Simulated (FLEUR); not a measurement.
**NiO2 under changes of volume**

One of the cells (10.443 Å³/atom); the others are scaled copies at fixed shape and fractional positions:

```
Ni O
1.0
     2.79878    0.00000    0.00000
    -1.39939    2.42382    0.00000
     0.00000    0.00000    4.61827
Ni O
1 2
Direct
  0.00000 0.00000 0.50000
  0.33333 0.66667 0.29396
  0.66667 0.33333 0.70604
```

The cell comes from a database or a generator and needn't be the stable form of this composition.

| Item | Value |
| --- | --- |
| Program | FLEUR MaX-R8.1 (later development tree) |
| Functional | PBEsol |
| Potentials or basis | all-electron |
| Basis | FLAPW |
| Kmax | 5.44 1/bohr |
| k mesh | 11 × 11 × 6 |
| Occupations | fermi-dirac, width 0.05 eV |
| Spin | collinear spin, ferromagnetic start |
| Starting moments | [1.0, 0.0, 0.0] μB |

| volume (Å³/atom) | energy over the lowest point (meV/atom) | gap on the mesh (eV) |
| --- | --- | --- |
| 9.816 | 9.84 | 0.96 |
| 10.025 | 1.94 | 0.94 |
| 10.234 | 0.00 | 0.91 |
| 10.443 | ? | ? |
| 10.652 | 11.63 | 0.87 |
| 10.861 | 24.23 | 0.85 |
| 11.070 | 40.56 | 0.83 |

Q: What does the run at 10.443 Å³/atom give?

A: Energy over the lowest point 3.38 meV/atom; gap on the mesh 0.89 eV.

Worked out: A Birch-Murnaghan fit of order 3 (a polynomial in V^(-2/3)) to the other rows has its minimum at 10.20 Å³/atom with B0 = V·E''(V) = 204 GPa and B' = 4.4 at fixed shape and positions, which overstates the stiffness. It gives 3.43 meV/atom at 10.443 Å³/atom, against the run's 3.38. A straight line through the other rows of the gap, of slope -1.09 eV per unit of ln V, gives 0.89 eV, against the run's 0.89.

Energies are extrapolated to zero smearing.

Caveats: an odd mesh through Γ misses points on the zone boundary, where band edges often lie.

Run times: 7 timed runs behind this (PBEsol equation of state; inputs of 3 atoms) took 8.3 to 11 min of wall time each (median 9.5 min), on one thread of Arm Neoverse V1. Launch command: `inpgen -f crystal.txt -profile fastHighL; fleur_MPI`. The hosts were shared with other jobs, which can slow a run.
